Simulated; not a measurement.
EuCd:

```
Eu Cd
1.0
     3.91685    0.00000    0.00000
     0.00000    3.91685    0.00000
     0.00000    0.00000    3.91685
Eu Cd
1 1
Direct
  0.50000 0.50000 0.50000
  0.00000 0.00000 0.00000
```

The cell comes from a database or a generator and needn't be the stable form of this composition.

Base run:

| Item | Value |
| --- | --- |
| Program | unnamed code |
| Functional | PBE |
| Potentials or basis | built-in PAW |
| Cutoff | 420 eV (not typed: the program's choice for these potentials) |
| k mesh | 6 × 6 × 6 |
| Occupations | fermi-dirac, width 0.05 eV |
| Spin | collinear spin, ferromagnetic start |
| Starting moments | [1.8, 0.0] μB |
| Fixed moment | 1.8 μB |

Its results: pressure -1.3 GPa; site moments Eu +1.54; Cd +0.07 μB.

**Question.** After a change of settings the same cell gave: pressure 1.4 GPa; site moments Eu +5.33; Cd -0.53 μB. Which change was it?
A. fixed moment from 1.8 μB to 14 μB; moments at the start from [1.8, 0.0] to [14.0, 0.0]
B. fixed moment from 1.8 μB to 10.5 μB; moments at the start from [1.8, 0.0] to [10.5, 0.0]
C. fixed moment from 1.8 μB to 3.5 μB; moments at the start from [1.8, 0.0] to [3.5, 0.0]
D. fixed moment from 1.8 μB to 7 μB; moments at the start from [1.8, 0.0] to [7.0, 0.0]

**Answer.** C.

Caveats: the total moment is fixed, so each spin has its own Fermi level; the thresholds are loose for stress.

Run times: 7 timed runs behind this (PBE single point; inputs of 2 atoms) took 2.8 to 23 s of wall time each (median 4.2 s), on 2 threads of Arm Neoverse V2. Launch command: `dft run input.yaml --threads 2 --pin off --max-ram 5632MiB --backend cpu --events-out ev --progress --plain --runs-dir out`. The hosts were shared with other jobs. The program was a development build.
